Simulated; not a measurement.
# NiCl2: how the settings move a single-point run

How sensitive is a single-point run of NiCl2 to its settings? A reference run comes first, then one run with altered input.

Computed with an electronic-structure code (reference: DFT, PBE, PAW with the program's default frozen-core files, scalar-relativistic, unless a step's input says otherwise).

### Step 1. The structure to begin with

It takes space group C2/m (No. 12, monoclinic). Conventional cell: a = 6.081 Å, b = 3.544 Å, c = 6.130 Å, α = 90.00°, β = 109.40°, γ = 90.00°. Around Ni (site symmetry 2/m) lie 6 Cl at 2.49 to 2.50 Å. Cl (site symmetry m) is surrounded by 3 Ni at 2.49 to 2.50 Å.

Cell or atoms stand a little off a more symmetric structure (R-3m at a tolerance of 0.3 Å), so results at this geometry aren't those of that ideal crystal.

Structure file:

```
CELL_PARAMETERS angstrom
3.04036 -1.77176 0.00000
3.04036 1.77176 0.00000
-2.03642 0.00000 5.78186
ATOMIC_POSITIONS crystal
Ni 0.00000 0.00000 0.00000
Cl 0.25000 0.25000 0.75000
Cl 0.75000 0.75000 0.25000
```

### Step 2. The reference run

The input, input.yaml:

```yaml
crystal:
  lattice:
    - [3.0403617824, -1.7717644172, 0.0]
    - [3.0403617824, 1.7717644172, 0.0]
    - [-2.0364215598, 0.0, 5.7818568366]
  atoms:
    - { symbol: Ni, position: [0.0, 0.0, 0.0], spin: 1.5 }
    - { symbol: Cl, position: [0.25, 0.25, 0.75] }
    - { symbol: Cl, position: [0.75, 0.75, 0.25] }
magnetization:
  spin_polarized: true
kpoints:
  mp_grid: { grid: [12, 12, 7] }
  band_path:
    path:
      - [0.0, 0.0, 0.0]
      - [-0.3454305648, 0.3454305648, 0.0]
      - [-0.6545694352, -0.3454305648, 0.0]
      - [-0.5, -0.5, 0.0]
      - [0.0, 0.0, 0.0]
      - [-0.5, -0.5, 0.5]
      - [-0.6860171946, -0.3139828054, 0.5]
      - [-0.3139828054, 0.3139828054, 0.5]
      - [0.0, 0.0, 0.5]
    npoints: 14
scf:
  occupations: { method: fermi_dirac, width: 0.08 }
hamiltonian:
  xc: pbe
  pseudopotentials: { kind: paw }
output:
  forces: true
  stress: true
  eigenvalues: true
  efg: { contact_densities: true }
  populations: true
  bader: true
  dos: { projected: true, de: 0.2, e_range: [-14, 8] }
  write_density: true
  write_potential: true
  elf: true
  volumetric_format: npy
```

Launch:

```
dft run input.yaml --threads 1 --pin off --max-ram 6144MiB --backend cpu --events-out ev --progress --plain --runs-dir out
```

Excerpt of the output:

```text
[...]
Basis set: ecut = 420 eV, 1219 PW (Γ), exchange–correlation on 48×48×90 points (8 copies of the dense FFT grid, shifted against one another)
[...]
Magnetic group: BNS 12.58 (UNI 65), of the structure as read, at distance tolerance 4.0e-5 Å
k-points: 277 of 1008
[...]
SCF iter   1: F=—  HF=-8002.480998 eV  |F-HF|=—  |Δ(HF+E_count)|=         —  Δρ=2.16e-1 (↑6.21e-2 ↓2.16e-1)  dr2=4.89e1  dr2_m=3.73e0  M=0.193 μB ∫|m|=0.194 μB  β_m=0.30  ethr=3.10e-3  ⟨swp⟩=5.1  Hψ=52024  notcnv=0
[...]
preconditioner: auto → Kerker (q_TF=auto, 2.442 Å⁻¹)  [metal: Δε(μ)=0.004 eV  Ē_g=10.242 eV  σ=0.080 eV  W_gap=0.01  n_scr=16 (ndim 8)  ℏωp=23.0 eV  f_vac=0.046  D(μ)=4.73/eV (n_scr^D=48)]
[...]
SCF iter   2: F=—  HF=-8001.415643 eV  |F-HF|=—  |Δ(HF+E_count)|=    1.07e0  Δρ=4.84e-2 (↑2.93e-2 ↓4.84e-2)  dr2=3.29e0  dr2_m=5.02e-1  M=1.945 μB ∫|m|=1.949 μB  β_m=0.30  ethr=3.10e-3  ⟨swp⟩=3.2  Hψ=34363  notcnv=0
[...]
SCF iter  14: F=-8000.407697 eV  HF=-8000.407697 eV  |F-HF|=1.36e-8  |Δ(HF+E_count)|=   5.94e-8  Δρ=4.95e-6 (↑5.91e-7 ↓4.95e-6)  dr2=1.94e-8  dr2_m=3.16e-9  M=2.000 μB ∫|m|=2.058 μB  β_m=0.98  ethr=5.81e-11  ⟨swp⟩=6.2  Hψ=75185  notcnv=0
SCF iter  15: F=-8000.407697 eV  HF=-8000.407697 eV  |F-HF|=1.43e-9  |Δ(HF+E_count)|=  1.25e-10  Δρ=1.63e-6 (↑3.54e-7 ↓1.63e-6)  dr2=2.19e-9  dr2_m=2.56e-10  M=2.000 μB ∫|m|=2.058 μB  ethr=5.81e-11  ⟨swp⟩=5.1  Hψ=57810  notcnv=0
[...]
SCF converged after 15 iterations
[...]
Magnetization: 1.9998 μB (16.9999 up, 15.0001 down)
[...]
Free energy (F): -8000.407697 eV
[...]
E sigma→0 (E₀):  -8000.407566 eV
[...]
Fermi energy:    5.236821 eV
[...]
  P = ⅓ Tr σ = -4.3712 GPa (-43.712 kbar)
[...]
```

Run time: 1.9 min. Hardware: 1 thread of Arm Neoverse V1, shared host.

### Step 3. Changed: starting moments, chi_scale 0.1, spin_polarized left out

Edit input.yaml of step 2 so:

```diff
@@ -6,7 +6,5 @@
   atoms:
-    - { symbol: Ni, position: [0.0, 0.0, 0.0], spin: 1.5 }
+    - { symbol: Ni, position: [0.0, 0.0, 0.0] }
     - { symbol: Cl, position: [0.25, 0.25, 0.75] }
     - { symbol: Cl, position: [0.75, 0.75, 0.25] }
-magnetization:
-  spin_polarized: true
 kpoints:
@@ -27,2 +25,3 @@
   occupations: { method: fermi_dirac, width: 0.08 }
+  initial_density: { chi_scale: 0.1 }
 hamiltonian:
@@ -36,7 +35 @@
   populations: true
-  bader: true
-  dos: { projected: true, de: 0.2, e_range: [-14, 8] }
-  write_density: true
-  write_potential: true
-  elf: true
-  volumetric_format: npy
```

Launch:

```
dft run input.yaml --threads 1 --pin off --max-ram 6144MiB --backend cpu --events-out ev --progress --plain --runs-dir out
```

The program printed:

```text
Engine: dft
Pseudopotentials: kind: paw
Pseudopotential: Ni, paw, valence charge 18, recommended cutoff 420 eV (normal)
Pseudopotential: Cl, paw, valence charge 7, recommended cutoff 420 eV (normal)
Functional definition: PBE
  parameter kappa = 0.804
  parameter beta = 0.06672455060314922
  exchange = pbe_x(kappa = kappa, mu = beta*pi^2/3)
  correlation = pbe_c(beta = beta)
Crystal: 3 atoms, lattice volume = 62.291 Å³
Basis set: ecut = 420 eV, 1219 PW (Γ), exchange–correlation on 48×48×90 points (8 copies of the dense FFT grid, shifted against one another)
Bands: 20, of which v1, the nominal top of the filled ones, is band 16 counted from 1 (15 counted from 0)
Symmetry: 4 space group operations
Space group: C2/m (ITA 12), of the structure as read, at distance tolerance 4.0e-5 Å
k-points: 277 of 1008
Non-local potential: Ni, projectors of the file, l = 0: 3, l = 1: 2, l = 2: 3, l = 3: 1
Non-local potential: Cl, projectors of the file, l = 0: 2, l = 1: 2, l = 2: 2
PAW form: soft (Blöchl's): semilocal exchange-correlation on the pseudo side does not see the compensation charge
PAW one-centre angular grid: Ni, 590 points (default); XC on 64 Gauss nodes
PAW one-centre angular grid: Cl, 110 points (default); XC on 64 Gauss nodes
Initial density: superposition of atomic densities (chi_scale 0.1, normalization cell, long waves kept (reshape's long-wave potential 0.27 eV rms))
Initial wavefunctions: pseudopotential atomic-orbital guess
Functional: x = pbe(κ = 0.804, μ = 0.2195149727645171), c = pbe(β = 0.06672455060314922)
SCF iter   1: F=—  HF=-8012.947806 eV  |F-HF|=—  |Δ(HF+E_count)|=         —  Δρ=3.37e-1  dr2=7.19e1  ethr=3.10e-3  ⟨swp⟩=5.0  Hψ=24899  notcnv=0
preconditioner: auto → LDOS  [metal: Δε(μ)=0.002 eV  Ē_g=11.466 eV  σ=0.080 eV  W_gap=0.01  n_scr=16 (ndim 8)  ℏωp=23.0 eV  f_vac=0.046  D(μ)=5.18/eV (n_scr^D=60)  β→1.0]
SCF iter   2: F=—  HF=-8001.874260 eV  |F-HF|=—  |Δ(HF+E_count)|=    1.11e1  Δρ=2.30e-1  dr2=1.75e1  ethr=3.10e-3  ⟨swp⟩=4.1  Hψ=16416  notcnv=0
SCF iter   3: F=—  HF=-7999.873582 eV  |F-HF|=—  |Δ(HF+E_count)|=    2.00e0  Δρ=8.10e-2  dr2=3.00e0  ethr=3.10e-3  ⟨swp⟩=3.2  Hψ=16599  notcnv=0
SCF iter   4: F=—  HF=-7999.666357 eV  |F-HF|=—  |Δ(HF+E_count)|=   2.07e-1  Δρ=1.16e-2  dr2=2.77e-2  ethr=3.10e-3  ⟨swp⟩=2.3  Hψ=10921  notcnv=0
SCF iter   5: F=—  HF=-7999.711566 eV  |F-HF|=—  |Δ(HF+E_count)|=   4.52e-2  Δρ=1.27e-2  dr2=3.73e-2  ethr=8.66e-5  ⟨swp⟩=2.0  Hψ=11586  notcnv=0
SCF iter   6: F=—  HF=-7999.716773 eV  |F-HF|=—  |Δ(HF+E_count)|=   5.21e-3  Δρ=1.24e-2  dr2=1.87e-2  ethr=8.66e-5  ⟨swp⟩=2.1  Hψ=6844  notcnv=0
SCF iter   7: F=—  HF=-7999.714494 eV  |F-HF|=—  |Δ(HF+E_count)|=   2.28e-3  Δρ=2.67e-3  dr2=2.06e-3  ethr=5.85e-5  ⟨swp⟩=1.1  Hψ=5572  notcnv=0
SCF iter   8: F=—  HF=-7999.714305 eV  |F-HF|=—  |Δ(HF+E_count)|=   1.89e-4  Δρ=5.39e-4  dr2=9.50e-5  ethr=6.44e-6  ⟨swp⟩=1.2  Hψ=5628  notcnv=0
SCF iter   9: F=—  HF=-7999.714297 eV  |F-HF|=—  |Δ(HF+E_count)|=   8.65e-6  Δρ=1.13e-4  dr2=6.65e-6  ethr=2.97e-7  ⟨swp⟩=1.0  Hψ=5542  notcnv=0
SCF iter  10: F=—  HF=-7999.714297 eV  |F-HF|=—  |Δ(HF+E_count)|=   2.59e-7  Δρ=2.08e-5  dr2=2.43e-7  ethr=2.08e-8  ⟨swp⟩=2.0  Hψ=9339  notcnv=0
SCF iter  11: F=-7999.714297 eV  HF=-7999.714297 eV  |F-HF|=1.71e-8  |Δ(HF+E_count)|=   3.38e-9  Δρ=7.04e-6  dr2=1.97e-8  ethr=3.13e-10  ⟨swp⟩=5.4  Hψ=27083  notcnv=0
SCF 1 converged in 11 iterations: F = -7999.714297 eV  dr2 = 1.97e-8
NSCF: frozen V_eff on 113 k-points
SCF converged after 11 iterations
Free energy (F): -7999.714297 eV
Harris-Foulkes:  -7999.714297 eV  (|F-HF|=1.71e-8)
Internal energy: -7999.550548 eV  (E = F + TS)
E sigma→0 (E₀):  -7999.632422 eV
Entropy (-TS):   -0.163749 eV (-54.583 meV/atom)
Fermi energy:    5.378848 eV
--- Per-component energies (eV) ---
  E_band       = -522.122366
  E_kinetic    = 596.885194
  E_local      = -6118.069100  (includes V_loc(G=0)·N_el)
  E_nonlocal   = 702.953112
  E_hartree    = 2586.959293
  E_xc         = -294.054235
  E_vxc        = -346.715242  (∫ρ·V_xc dr)
  E_paw        = -2954.926552  (= ΣΔE_a)
  E_vpaw       = -531.084308  (= ΣTr[D̂ρ^β])
  E_aug_tail   = 0.000678  (compensation charges beyond the density's cutoff)
  E_ewald      = -2519.298939
  E_smearing   = -0.163749  (= −TS)
  E_closure    = -0.000000  (closes the sum)
  Σ components = -7999.714297   (vs F -7999.714297, Δ=0.00e0)
--- Forces (eV/Å), atoms counted from 1 ---
  atom   1  Ni     0.00000000     0.00000000     0.00000000
  atom   2  Cl    -0.01784333     0.00000000     1.17622243
  atom   3  Cl     0.01784333     0.00000000    -1.17622243
  max |Σ_I F_I| component: 3.47e-18 eV/Å
--- Stress (GPa, compression-positive) ---
       -4.975664       0.000000       0.160159
        0.000000      -5.250665       0.000000
        0.160158       0.000000      -6.861560
  P = ⅓ Tr σ = -5.6960 GPa (-56.960 kbar)
--- PAW observables at the nuclei: V_zz in 10²¹ V/m², potentials from the cell's mean, atoms counted from 1 ---
  atom   1  Ni V_zz =    +0.722036   η = 0.1218   by run symmetry: allowed
            electrostatic potential = -3563.780233 V   contact ρ = 130383.067310 e/Å³
  atom   2  Cl V_zz =    -0.330962   η = 0.3638   by run symmetry: allowed
            electrostatic potential = -1774.146269 V   contact ρ = 24098.629340 e/Å³
  atom   3  Cl V_zz =    -0.330962   η = 0.3638   by run symmetry: allowed
            electrostatic potential = -1774.146269 V   contact ρ = 24098.629340 e/Å³
--- Band table (eV; the first three rows and the last of 277) ---
  k-point 0: bands = ["-97.4098", "-57.8405", "-57.8128", "-57.8107", "-10.3907", "-9.5586", "-0.0779", "2.0852", "2.1033", "3.5262", "3.5481", "3.5872", "4.1741", "4.1946", "4.3608", "5.5041", "5.5063", "9.0662", "11.2025", "14.2300"]
  k-point 1: bands = ["-97.4098", "-57.8405", "-57.8128", "-57.8107", "-10.3601", "-9.5998", "0.0449", "2.0960", "2.1141", "3.3263", "3.5007", "3.5361", "4.1745", "4.1949", "4.3807", "5.5183", "5.5208", "9.2942", "11.2388", "14.2910"]
  k-point 2: bands = ["-97.4098", "-57.8405", "-57.8128", "-57.8107", "-10.2761", "-9.7074", "0.3811", "2.1213", "2.1396", "2.7640", "3.4435", "3.4771", "4.1750", "4.1954", "4.3991", "5.5491", "5.5525", "9.8233", "11.3089", "14.4431"]
  k-point 276: bands = ["-97.4097", "-57.8406", "-57.8145", "-57.8113", "-9.4846", "-9.4477", "0.1498", "0.8291", "1.7055", "1.9811", "2.1343", "2.5878", "4.1261", "4.4459", "4.5641", "5.3854", "5.4055", "10.4156", "12.0364", "13.4296"]
--- Löwdin populations: 3 sites ---
  site symbol       q [e]
     0     Ni     17.1754
     1     Cl      7.3327
     2     Cl      7.3327
  spilling = 0.004977 (of n_electrons = 32.000000)
```

Run time: 32 s. Hardware: 1 thread of Arm Neoverse V1, shared host.

Changing the spin polarisation and start moves the energy by +231.1 meV/atom, and the pressure goes from -4.4 to -5.7 GPa and the absolute moment goes from 2.06 to 0.00 μB. The runs ended in different states; the reference is the lower.

### Step 4. Comparison

| run | ending | energy change | pressure (GPa) | abs. moment (μB) | force (eV/Å) | cycles | time |
| --- | --- | --- | --- | --- | --- | --- | --- |
| reference | converged | 0 | -4.4 | 2.06 | 1.18 | 15 | 1.9 min |
| 1: starting moments, chi_scale 0.1, spin_polarized left out | converged | +231.1 meV/atom | -5.7 | 0.00 | 1.18 | 11 | 32 s |

Times don't compare one to one where runs were asked for different outputs or read a saved state (see the inputs); cycles may leave out searches for a lower state.

Residual by cycle in the longest SCF loop of each run; runs are numbered as in the table. The quantity is the density residual dr2, in eV.

| cycle | reference | run 1 |
| --- | --- | --- |
| 1 | 48.9 | 71.9 |
| 2 | 3.29 | 17.5 |
| 4 | 0.613 | 0.0277 |
| 5 | 0.117 | 0.0373 |
| 6 | 0.012 | 0.0187 |
| 7 | 0.0077 | 0.00206 |
| 9 | 0.00309 | 6.6e-6 |
| 10 | 6.1e-4 | 2.4e-7 |
| 11 | 3.3e-5 | 2.0e-8 |
| 12 | 3.0e-7 | - |
| 14 | 1.9e-8 | - |
| 15 | 2.2e-9 | - |

What this shows: Changing the spin polarisation and start moves the energy by +231.1 meV/atom, and the pressure goes from -4.4 to -5.7 GPa and the absolute moment goes from 2.06 to 0.00 μB. The runs ended in different states; the reference is the lower.
